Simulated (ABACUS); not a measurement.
# FeNi (Tetrataenite) (P4/mmm) in ABACUS: equation of state, part 2 of 2

ABACUS 3.10.1.

### 7 Equation of state, PBE, collinear spin, ferromagnetic start, 11.95 Å³/atom (volume scaled by 1.04)

Input file INPUT:

```
INPUT_PARAMETERS
suffix              FeNi
calculation         scf
basis_type          pw
pseudo_dir          ./
symmetry            1
dft_functional      pbe
ecutwfc             98
pseudo_rcut         10
nspin               2
nbands              23
ks_solver           dav
smearing_method     fd
smearing_sigma      0.00367493
scf_thr             1e-08
scf_nmax            100
mixing_type         broyden
mixing_beta         0.4
cal_force           1
cal_stress          1
kpar                4
```

Input file STRU:

```
ATOMIC_SPECIES
Ni 58.6934 Ni.upf
Fe 55.8450 Fe.upf

LATTICE_CONSTANT
1.8897261246

LATTICE_VECTORS
2.5663327699 0.0000000000 0.0000000000
0.0000000000 2.5663327699 0.0000000000
0.0000000000 0.0000000000 3.6291369845

ATOMIC_POSITIONS
Direct

Ni
0.0
1
0.5000000000 0.5000000000 0.5000000000 1 1 1 mag 1

Fe
0.0
1
0.0000000000 0.0000000000 0.0000000000 1 1 1 mag 3
```

Input file KPT:

```
K_POINTS
0
Gamma
10 10 8 0 0 0
```

Potentials or basis: PseudoDojo NC SR 0.4.1 PBE standard, plane waves.

Run with:

```console
OMP_NUM_THREADS=1 mpirun -np 4 abacus > log
```

running log:

```text
ABACUS v3.10.1

               Atomic-orbital Based Ab-initio Computation at UStc

 ------------------------------------------------------------------------------------

 READING GENERAL INFORMATION
                           global_out_dir = OUT.FeNi/
                           global_in_card = INPUT
                               pseudo_dir = ./
                              orbital_dir =
                                    DSIZE = 4
                                    GSIZE = 1

 READING UNITCELL INFORMATION
                                    ntype = 2
                  lattice constant (Bohr) = 1.88973
              lattice constant (Angstrom) = 1

 READING ATOM TYPE 1
                               atom label = Ni
                      L=0, number of zeta = 1
                      L=1, number of zeta = 1
                      L=2, number of zeta = 1
             number of atom for this type = 1
               magnetization of element 1 = 1

 READING ATOM TYPE 2
                               atom label = Fe
                      L=0, number of zeta = 1
                      L=1, number of zeta = 1
                      L=2, number of zeta = 1
             number of atom for this type = 1
               magnetization of element 2 = 3

                        TOTAL ATOM NUMBER = 2
DIRECT COORDINATES
[... 417 lines left out ...]
----------------------------------------------------------
 E_KohnSham     -586.2699745565      -7976.6122202832
 E_KS(sigma->0) -586.2696204462      -7976.6074023652
 E_Harris       -586.2697548969      -7976.6092316615
 E_band         -39.5880723497       -538.6233567925
 E_one_elec     -282.1071457303      -3838.2646284485
 E_Hartree      161.2777482184       2194.2963363795
 E_xc           -78.3837648938       -1066.4658332475
 E_Ewald        -387.0561039302      -5266.1684591307
 E_entropy(-TS) -0.0007082206        -0.0096358360
 E_descf        0.0000000000         0.0000000000
 E_exx          0.0000000000         0.0000000000
 E_Fermi        1.2655772372         17.2190616857
----------------------------------------------------------

 charge density convergence is achieved
 final etot is -7976.6122203 eV
 EFERMI = 17.219061686 eV

 STATE ENERGY(eV) AND OCCUPATIONS    NSPIN == 2
SPIN UP :
 1/27 kpoint (Cartesian) = 0.0000 0.0000 0.0000 (2661 pws)
       1       -86.4224     0.00125000
       2       -71.3751     0.00125000
       3       -46.8486     0.00125000
       4       -46.7694     0.00125000
       5       -46.7694     0.00125000
       6       -37.6344     0.00125000
[... 140 lines left out ...]
      22        28.0268        0.00000
      23        28.9081        0.00000

[... levels at 48 further k points ...]

------------------------------------------------------------------------------------------
 TOTAL-FORCE (eV/Angstrom)
------------------------------------------------------------------------------------------
                       Ni1         0.0000000000         0.0000000000         0.0000000000
                       Fe1         0.0000000000         0.0000000000         0.0000000000
------------------------------------------------------------------------------------------

----------------------------------------------------------------
 TOTAL-STRESS (KBAR)
----------------------------------------------------------------
       -76.6594325011         0.0000000000         0.0000000000
         0.0000000000       -76.6594325011        -0.0000000000
         0.0000000000        -0.0000000000       -81.6074278953
----------------------------------------------------------------
 TOTAL-PRESSURE: -78.308764 KBAR

 --------------------------------------------
 !FINAL_ETOT_IS -7976.6122202832029870 eV
 --------------------------------------------
```

Run time: 12 s. Hardware: 4 MPI ranks of AMD EPYC 9R05 (Zen 5), shared host; peak memory 0.56 GiB.

What came out:

```yaml
Free_energy: -7976.6122 eV
Pressure: -7.8 GPa
Band_gap_on_the_k_mesh: none (metal or under the smearing width)
Net_moment: 3.44 μB per cell
Absolute_moment: 3.79 μB per cell
```

### 8 Equation of state, PBE, collinear spin, ferromagnetic start, 12.18 Å³/atom (volume scaled by 1.06)

INPUT is that of step 7.

STRU: that of step 7 with these lines changed.

```diff
@@ -8,5 +8,5 @@
 LATTICE_VECTORS
-2.5663327699 0.0000000000 0.0000000000
-0.0000000000 2.5663327699 0.0000000000
-0.0000000000 0.0000000000 3.6291369845
+2.5826792792 0.0000000000 0.0000000000
+0.0000000000 2.5826792792 0.0000000000
+0.0000000000 0.0000000000 3.6522531299
```

KPT is that of step 7.

Run with:

```console
OMP_NUM_THREADS=1 mpirun -np 4 abacus > log
```

Wall time 12 s (4 MPI ranks of AMD EPYC 9R05 (Zen 5), shared host); peak memory 0.56 GiB.

Results (log left out):

| Item | Value |
| --- | --- |
| Free energy | -7976.5859 eV |
| Pressure | -10.5 GPa |
| Band gap on the k mesh | none (metal or under the smearing width) |
| Net moment | 3.46 μB per cell |
| Absolute moment | 3.82 μB per cell |

### 9 Equation of state, PBE, collinear spin, ferromagnetic start

Potentials or basis: PseudoDojo NC SR 0.4.1 PBE standard, plane waves.

This step only gathers the single runs of the series.

Results:

- Equilibrium volume: 11.39 Å³/atom
- Bulk modulus at fixed shape and positions: 183 GPa
- Pressure derivative of the bulk modulus: 4.9

Energy against volume, from the lowest point:
```
volume (Å³/atom)  energy (meV/atom)
          10.802              18.82
          11.032               6.37
          11.261               0.36
          11.491               0.00
          11.721               4.66
          11.951              13.78
          12.181              26.93
```

Caveat: the cell was scaled at fixed shape and fractional positions, which overstates the stiffness of a crystal with free parameters, most of all of layers and chains.
